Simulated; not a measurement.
## B₂W, space group P6/mmm: a surface slab

Run with the Python package of the program (0.2.0).

`slab_b2w.py`
```python
"""Cutting and solving a surface of B2W."""

import dft
from ase import Atoms
from ase.build import surface
import numpy as np

atoms = Atoms(
    ["B", "B", "W"],
    scaled_positions=[
        (1 / 3, 2 / 3, 0.5),
        (2 / 3, 1 / 3, 0.5),
        (0.0, 0.0, 0.0),
    ],
    cell=[
        (3.02, 0.0, 0.0),
        (-1.51, 2.615397, 0.0),
        (0.0, 0.0, 3.05),
    ],
    pbc=True,
)
# Miller indices count the vectors of the cell as typed
slab = surface(atoms, (0, 0, 1), 3, vacuum=6.0)
slab.pbc = True

print(slab.get_chemical_formula(), "area {:.3f} A^2, cell height {:.2f} A".format(np.linalg.norm(np.cross(slab.cell[0], slab.cell[1])), slab.cell[2, 2]))


def settings(structure):
    return (
        dft.Crystal.from_ase(structure).calculation()
        .functional(dft.Functional.PBE, dispersion="d3bjatm")
        .occupations(dft.OccupationsMethod.FERMI_DIRAC, width=0.1)
    )


setup = settings(slab)
setup = setup.kpoints(7, 7, 1)
setup = setup.electric_field(axis=3, dipole_correction=True).potential()
setup = setup.forces()
result = setup.run(threads=1, pin="off")
rep = result.report

print(f"slab free energy {rep['free_energy_ev']:.4f} eV, Fermi level {rep['fermi_energy_ev']:.3f} eV")
face = rep["work_function"]
print("work function (eV), upper and lower face:", *(round(face[k], 3) for k in ("phi_plus_ev", "phi_minus_ev") if face.get(k) is not None))
print(f"dipole {face['dipole_moment_e_ang']:+.4f} e A")

# two faces, so half the excess energy for each
bulk = settings(atoms).kpoints(9, 9, 7).run(threads=1, pin="off").report
excess = rep["free_energy_ev"] - bulk["free_energy_ev"] * len(slab) / len(atoms)
area = np.linalg.norm(np.cross(slab.cell[0], slab.cell[1]))
print(f"mean surface energy {excess / (2 * area) * 16.02177:.3f} J/m^2 ({1000 * excess / (2 * area):.1f} meV/A^2)")

print("z (A) and force along z (eV/A)")
for site, force in sorted(zip(result.lattice.sites, rep["forces_ev_ang"]), key=lambda pair: pair[0].position_ang[2]):
    print(f"{site.symbol:3s} {site.position_ang[2]:8.3f} {force[2]:9.4f}")
```

```console
$ python slab_b2w.py
B6W3 area 7.898 A^2, cell height 19.62 A
DeckWarning: basis.ecutwfc = 420 eV, auto-derived from the records' recommended cutoffs: set by B (normal level)
RunWarning: efield: at this solve's end the planar-averaged density reaches 9.81e-5 e/Å³ inside the ramp window [0.8990, 0.1010] (bound 1e-5 e/Å³); the window's nearer edge stands 4.02 Å from this [...]
RunWarning: The output density's exchange-correlation potential varies sharply where the density is thin. Do not read a vacuum level from v_tot or v_xc, or from such a field of the output density. On [...]
slab free energy -32091.4015 eV, Fermi level 7.622 eV
work function (eV), upper and lower face: 5.8 5.231
dipole -0.0248 e A
mean surface energy 2.111 J/m^2 (131.7 meV/A^2)
z (A) and force along z (eV/A)
W      6.000    1.0660
B      7.525   -1.3975
B      7.525   -1.3975
W      9.050    0.2268
B     10.575    0.0398
B     10.575    0.0398
W     12.100   -0.7380
B     13.625    1.0803
B     13.625    1.0803
```
(Warnings from the package without file and line, shortened.)

What to keep in mind:
- Absolute energies stand on the zero of these potentials, so only differences at equal settings mean something. A total without «per atom» is that of the cell as typed.
- Spin is left out of this run.
- Dispersion corrections can be off by several per cent in the lattices of metals, and by several GPa in the pressure at a fixed cell.
- The density doesn't vanish in the vacuum (a short gap or a low cutoff), which blurs the vacuum level.
- For a metal this k-point mesh is coarse: on a finer one energies can move by several to tens of meV an atom and pressures by half a GPa or more, differences at one mesh by less.
- The zero of the levels is a convention of the potentials, so an absolute Fermi energy is no work function.
- Spin-orbit coupling, which matters for elements this heavy, is left out.
- The starting cell is as deposited in a crystallographic database; the results hold for this polymorph, which needn't be the stable one.
- The slab is thin and cut from the structure as given; a cut can leave two unlike or polar faces, and the surface energy is then their mean. Miller indices refer to the vectors of the cell as typed, and the lattice isn't relaxed for this functional, so relaxation and surface energy can hold strain.
- Timing: 7.6 s on 1 thread of Arm Neoverse V2, with other jobs on the host, peak memory 0.49 GiB.

(Lines on the test bed's own set-up are left out of the output.)
